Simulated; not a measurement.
# TiRh (P4/mmm): a series of runs

Runs on TiRh. Level: LDA. Tasks: single point, equation of state.

Everything below comes from runs of the program. Logs are shortened: lines on timing, memory, paths and dates and some standing lists are left out, and cuts for length are marked.

### Step 1. The crystal as given

The structure is tetragonal, space group P4/mmm (No. 123). Conventional cell: a = 2.988 Å, b = 2.988 Å, c = 3.350 Å, α = 90.00°, β = 90.00°, γ = 90.00°. Around Rh (site symmetry 4/mmm) lie 8 Ti at 2.70 Å and 4 Rh at 2.99 Å. Ti (site symmetry 4/mmm) has 8 Rh at 2.70 Å and 4 Ti at 2.99 Å as nearest neighbours.

### Step 2. Single point, LDA, 14.06 Å³/atom (volume scaled by 0.94)

input.yaml reads:

```yaml
crystal:
  lattice:
    - [2.9270032928, 0.0, 0.0]
    - [0.0, 2.9270032928, 0.0]
    - [0.0, 0.0, 3.2816134642]
  atoms:
    - { symbol: Rh, position: [0.0, 0.0, 0.0] }
    - { symbol: Ti, position: [0.5, 0.5, 0.5] }
hamiltonian:
  xc: lda
  pseudopotentials: { kind: paw }
kpoints:
  mp_grid: { grid: [9, 9, 8] }
scf:
  occupations: { method: fermi_dirac, width: 0.05 }
output:
  forces: true
  stress: true
  eigenvalues: true
  write_density: true
  write_potential: true
  elf: true
  volumetric_format: npy
```

Potentials or basis: built-in PAW.

Started as:

```console
$ dft run input.yaml --threads 2 --pin off --max-ram 5632MiB --backend cpu --events-out ev --progress --plain --runs-dir out
```

Log:

```text
Warning: RAYON_NUM_THREADS=2 ignored (pool sized by the plan → 2); use --threads N
Engine: dft, aarch64-unknown-linux-gnu
Pseudopotentials: kind: paw
Pseudopotential: Rh, paw, valence charge 17, recommended cutoff 420 eV (normal), Rh.paw
Pseudopotential: Ti, paw, valence charge 12, recommended cutoff 420 eV (normal), Ti.paw
Functional definition: SPW92
  exchange = slater_x
  correlation = pw_c
Crystal: 2 atoms, lattice volume = 28.115 Å³
Basis set: ecut = 420 eV, 543 PW (Γ)
Bands: 19, of which v1, the nominal top of the filled ones, is band 15 counted from 1 (14 counted from 0)
Symmetry: 16 space group operations
Space group: P4/mmm (ITA 123), of the structure as read, at distance tolerance 3.0e-5 Å
k-points: 75 of 648
Non-local potential: Rh, projectors of the file, l = 0: 3, l = 1: 2, l = 2: 2, l = 3: 1
Non-local potential: Ti, projectors of the file, l = 0: 3, l = 1: 2, l = 2: 3, l = 3: 1
PAW form: soft (Blöchl's): semilocal exchange-correlation on the pseudo side does not see the compensation charge
PAW frozen core: Rh, regenerated for the run's functional, and the local potential with it (the file was generated under x = pbe(κ = 0.804, μ = 0.2195149727645171), c = pbe(β = 0.06672455060314922))
PAW frozen core: Ti, regenerated for the run's functional, and the local potential with it (the file was generated under x = pbe(κ = 0.804, μ = 0.2195149727645171), c = pbe(β = 0.06672455060314922))
PAW one-centre angular grid: Rh, 590 points (default); XC on 64 Gauss nodes
PAW one-centre angular grid: Ti, 590 points (default); XC on 64 Gauss nodes
Initial density: superposition of atomic densities (neutral atoms: chi_scale 0, normalization atom), corrected by the library's trained network
Initial wavefunctions: pseudopotential atomic-orbital guess
Functional: x = slater, c = lda
SCF iter   1: F=—  HF=-8730.484429 eV  |F-HF|=—  |Δ(HF+E_count)|=         —  Δρ=1.34e-2  dr2=5.96e-2  ethr=1.77e-3  ⟨swp⟩=4.2  Hψ=5615  notcnv=0
preconditioner: auto → none  [metal: Δε(μ)=0.018 eV  Ē_g=4.941 eV  σ=0.050 eV  W_gap=0.09  n_scr=6 (ndim 8)  ℏωp=25.3 eV  f_vac=0.000  D(μ)=2.51/eV (n_scr^D=28)  sad-step TF]
SCF iter   2: F=—  HF=-8730.479677 eV  |F-HF|=—  |Δ(HF+E_count)|=   4.75e-3  Δρ=8.06e-3  dr2=2.63e-2  ethr=2.05e-4  ⟨swp⟩=2.0  Hψ=2305  notcnv=0
SCF iter   3: F=—  HF=-8730.476645 eV  |F-HF|=—  |Δ(HF+E_count)|=   3.03e-3  Δρ=1.72e-3  dr2=1.33e-3  ethr=9.08e-5  ⟨swp⟩=1.0  Hψ=1428  notcnv=0
SCF iter   4: F=—  HF=-8730.476526 eV  |F-HF|=—  |Δ(HF+E_count)|=   1.19e-4  Δρ=3.56e-4  dr2=2.20e-5  ethr=4.60e-6  ⟨swp⟩=1.8  Hψ=1610  notcnv=0
SCF iter   5: F=—  HF=-8730.476528 eV  |F-HF|=—  |Δ(HF+E_count)|=   1.79e-6  Δρ=6.04e-5  dr2=5.22e-7  ethr=7.60e-8  ⟨swp⟩=2.1  Hψ=1960  notcnv=0
SCF iter   6: F=-8730.476528 eV  HF=-8730.476528 eV  |F-HF|=1.01e-8  |Δ(HF+E_count)|=   1.46e-8  Δρ=9.49e-6  dr2=1.40e-8  ethr=3.45e-10  ⟨swp⟩=8.8  Hψ=9235  notcnv=0
SCF 1 converged in 6 iterations: F = -8730.476528 eV  dr2 = 1.40e-8
SCF converged after 6 iterations
Free energy (F): -8730.476528 eV
Harris-Foulkes:  -8730.476528 eV  (|F-HF|=1.01e-8)
Internal energy: -8730.456397 eV  (E = F + TS)
E sigma→0 (E₀):  -8730.466462 eV
Entropy (-TS):   -0.020131 eV (-10.065 meV/atom)
Fermi energy:    19.540583 eV
--- Per-component energies (eV) ---
  E_band       = -228.222929
  E_kinetic    = 849.827180
  E_local      = -2374.692280  (includes V_loc(G=0)·N_el)
  E_nonlocal   = 371.407852
  E_hartree    = 886.750125
  E_xc         = -319.434596
  E_vxc        = -402.627654  (∫ρ·V_xc dr)
  E_paw        = -4462.750800  (= ΣΔE_a)
  E_vpaw       = -445.641335  (= ΣTr[D̂ρ^β])
  E_aug_tail   = 0.000829  (compensation charges beyond the density's cutoff)
  E_ewald      = -3682.513140
  E_core_change = 0.948433  (= ΣΔE_core)
  E_smearing   = -0.020131  (= −TS)
  E_closure    = -0.000000  (closes the sum)
  Σ components = -8730.476528   (vs F -8730.476528, Δ=0.00e0)
--- Forces (eV/Å), atoms counted from 1 ---
  atom   1  Rh     0.00000000     0.00000000     0.00000000
  atom   2  Ti     0.00000000     0.00000000     0.00000000
  max |Σ_I F_I| component: 1.58e-29 eV/Å
--- Stress (GPa, compression-positive) ---
       -0.895607       0.000000       0.000000
        0.000000      -0.895607       0.000000
        0.000000       0.000000       2.420608
  P = ⅓ Tr σ = 0.2098 GPa (2.098 kbar)
--- Band table (eV; the first three rows and the last of 75) ---
  k-point 0: bands = ["-59.2901", "-37.2127", "-27.2381", "-27.1944", "-27.1944", "-13.7176", "-13.5976", "-13.5976", "11.8538", "13.9070", "14.0310", "16.9241", "16.9241", "17.6679", "19.8676", "20.8588", "22.2799", "22.4118", "22.4118"]
  k-point 1: bands = ["-59.2897", "-37.2122", "-27.2427", "-27.1935", "-27.1935", "-13.7401", "-13.5985", "-13.5985", "12.1281", "14.0822", "14.1426", "16.9457", "16.9457", "17.7262", "19.6409", "20.8153", "22.0403", "22.0403", "22.1820"]
  k-point 2: bands = ["-59.2886", "-37.2111", "-27.2537", "-27.1913", "-27.1913", "-13.7942", "-13.6005", "-13.6005", "12.8799", "14.4487", "14.5522", "17.0112", "17.0112", "17.8771", "19.0679", "20.5793", "21.2720", "21.2720", "21.9364"]
  k-point 74: bands = ["-59.2624", "-37.1253", "-27.3368", "-27.3362", "-27.2494", "-13.9105", "-13.9089", "-13.7891", "15.0651", "15.4142", "15.4921", "17.4329", "17.6106", "17.7201", "18.4922", "19.3509", "21.8932", "22.4604", "27.7541"]
```

Run time: 1.4 s. Hardware: 2 threads of Arm Neoverse V2, shared host; peak memory 0.33 GiB.

Results:

- Free energy: -8730.4765 eV
- Pressure: 0.2 GPa
- Band gap on the k mesh: none (metal or under the smearing width)

Caveat: the PAW data sets come from PBE, with cores solved anew for the run's functional, which leaves a small shift of forces and pressure.

### Step 3. Single point, LDA, 14.36 Å³/atom (volume scaled by 0.96)

input.yaml reads:

```yaml
crystal:
  lattice:
    - [2.9476166712, 0.0, 0.0]
    - [0.0, 2.9476166712, 0.0]
    - [0.0, 0.0, 3.3047241796]
  atoms:
    - { symbol: Rh, position: [0.0, 0.0, 0.0] }
    - { symbol: Ti, position: [0.5, 0.5, 0.5] }
hamiltonian:
  xc: lda
  pseudopotentials: { kind: paw }
kpoints:
  mp_grid: { grid: [9, 9, 8] }
scf:
  occupations: { method: fermi_dirac, width: 0.05 }
output:
  forces: true
  stress: true
  eigenvalues: true
```

Potentials or basis: built-in PAW.

Started as:

```console
$ dft run input.yaml --threads 2 --pin off --max-ram 5632MiB --backend cpu --events-out ev --progress --plain --runs-dir out
```

It took 1.1 s on 2 threads of Arm Neoverse V2, shared host; peak memory 0.32 GiB.

Results (log left out):

| Item | Value |
| --- | --- |
| Free energy | -8730.4687 eV |
| Pressure | -4.3 GPa |
| Band gap on the k mesh | none (metal or under the smearing width) |

Caveat: the PAW data sets come from PBE, with cores solved anew for the run's functional, which leaves a small shift of forces and pressure.

### Step 4. Single point, LDA, 14.66 Å³/atom (volume scaled by 0.98)

Edit input.yaml of step 3 so:

```diff
@@ -2,5 +2,5 @@
   lattice:
-    - [2.9476166712, 0.0, 0.0]
-    - [0.0, 2.9476166712, 0.0]
-    - [0.0, 0.0, 3.3047241796]
+    - [2.9679457045, 0.0, 0.0]
+    - [0.0, 2.9679457045, 0.0]
+    - [0.0, 0.0, 3.3275161011]
   atoms:
```

Started as:

```console
$ dft run input.yaml --threads 2 --pin off --max-ram 5632MiB --backend cpu --events-out ev --progress --plain --runs-dir out
```

Run time: 1.1 s. Hardware: 2 threads of Arm Neoverse V2, shared host; peak memory 0.32 GiB.

Results (log left out):

```yaml
Free_energy: -8730.4449 eV
Pressure: -8.3 GPa
Band_gap_on_the_k_mesh: none (metal or under the smearing width)
```

Caveat: the PAW data sets come from PBE, with cores solved anew for the run's functional, which leaves a small shift of forces and pressure.

### Step 5. Single point, LDA, 14.95 Å³/atom

Edit input.yaml of step 4 so:

```diff
@@ -2,5 +2,5 @@
   lattice:
-    - [2.9679457045, 0.0, 0.0]
-    - [0.0, 2.9679457045, 0.0]
-    - [0.0, 0.0, 3.3275161011]
+    - [2.988, 0.0, 0.0]
+    - [0.0, 2.988, 0.0]
+    - [0.0, 0.0, 3.35]
   atoms:
@@ -19 +19,5 @@
   eigenvalues: true
+  write_density: true
+  write_potential: true
+  elf: true
+  volumetric_format: npy
```

Started as:

```console
$ dft run input.yaml --threads 2 --pin off --max-ram 5632MiB --backend cpu --events-out ev --progress --plain --runs-dir out
```

It took 1.5 s on 2 threads of Arm Neoverse V2, shared host; peak memory 0.33 GiB.

Results (log left out):

```yaml
Free_energy: -8730.4069 eV
Pressure: -11.9 GPa
Band_gap_on_the_k_mesh: none (metal or under the smearing width)
```

Caveat: the PAW data sets come from PBE, with cores solved anew for the run's functional, which leaves a small shift of forces and pressure.

### Step 6. Single point, LDA, 15.25 Å³/atom (volume scaled by 1.02)

Edit input.yaml of step 5 so:

```diff
@@ -2,5 +2,5 @@
   lattice:
-    - [2.988, 0.0, 0.0]
-    - [0.0, 2.988, 0.0]
-    - [0.0, 0.0, 3.35]
+    - [3.0077886562, 0.0, 0.0]
+    - [0.0, 3.0077886562, 0.0]
+    - [0.0, 0.0, 3.372186077]
   atoms:
```

Potentials or basis: built-in PAW.

Started as:

```console
$ dft run input.yaml --threads 2 --pin off --max-ram 5632MiB --backend cpu --events-out ev --progress --plain --runs-dir out
```

It took 1.6 s on 2 threads of Arm Neoverse V2, shared host; peak memory 0.33 GiB.

Results (log left out):

- Free energy: -8730.3563 eV
- Pressure: -15.1 GPa
- Band gap on the k mesh: none (metal or under the smearing width)

Caveat: the PAW data sets come from PBE, with cores solved anew for the run's functional, which leaves a small shift of forces and pressure.

### Step 7. Single point, LDA, 15.55 Å³/atom (volume scaled by 1.04)

input.yaml reads:

```yaml
crystal:
  lattice:
    - [3.0273202986, 0.0, 0.0]
    - [0.0, 3.0273202986, 0.0]
    - [0.0, 0.0, 3.3940840028]
  atoms:
    - { symbol: Rh, position: [0.0, 0.0, 0.0] }
    - { symbol: Ti, position: [0.5, 0.5, 0.5] }
hamiltonian:
  xc: lda
  pseudopotentials: { kind: paw }
kpoints:
  mp_grid: { grid: [9, 9, 8] }
scf:
  occupations: { method: fermi_dirac, width: 0.05 }
output:
  forces: true
  stress: true
  eigenvalues: true
```

Started as:

```console
$ dft run input.yaml --threads 2 --pin off --max-ram 5632MiB --backend cpu --events-out ev --progress --plain --runs-dir out
```

Run time: 1.1 s. Hardware: 2 threads of Arm Neoverse V2, shared host; peak memory 0.33 GiB.

The run converged. Its results:

```yaml
Free_energy: -8730.2943 eV
Pressure: -18.0 GPa
Band_gap_on_the_k_mesh: none (metal or under the smearing width)
```

Caveat: the PAW data sets come from PBE, with cores solved anew for the run's functional, which leaves a small shift of forces and pressure.

### Step 8. Single point, LDA, 15.85 Å³/atom (volume scaled by 1.06)

Edit input.yaml of step 7 so:

```diff
@@ -2,5 +2,5 @@
   lattice:
-    - [3.0273202986, 0.0, 0.0]
-    - [0.0, 3.0273202986, 0.0]
-    - [0.0, 0.0, 3.3940840028]
+    - [3.0466031134, 0.0, 0.0]
+    - [0.0, 3.0466031134, 0.0]
+    - [0.0, 0.0, 3.4157029551]
   atoms:
```

Started as:

```console
$ dft run input.yaml --threads 2 --pin off --max-ram 5632MiB --backend cpu --events-out ev --progress --plain --runs-dir out
```

Run time: 1.2 s. Hardware: 2 threads of Arm Neoverse V2, shared host; peak memory 0.33 GiB.

The run converged. Its results:

```
Free energy            : -8730.2223 eV
Pressure               : -20.5 GPa
Band gap on the k mesh : none (metal or under the smearing width)
```

Caveat: the PAW data sets come from PBE, with cores solved anew for the run's functional, which leaves a small shift of forces and pressure.

### Step 9. Equation of state, LDA

Potentials or basis: built-in PAW.

This step only gathers the single runs of the series.

Results:

* Equilibrium volume: 14.07 Å³/atom (rough: see the caveat)
* Bulk modulus at fixed shape and positions: 225 GPa (rough)

Energy against volume, from the lowest point:
```csv
volume (Å³/atom),energy (meV/atom)
14.057,0.00
14.356,3.91
14.656,15.80
14.955,34.80
15.254,60.13
15.553,91.11
15.852,127.10
```

Caveat: the minimum lies near or beyond the end of the volumes run; the cell was scaled at fixed shape and fractional positions, which overstates the stiffness of a crystal with free parameters, most of all of layers and chains.
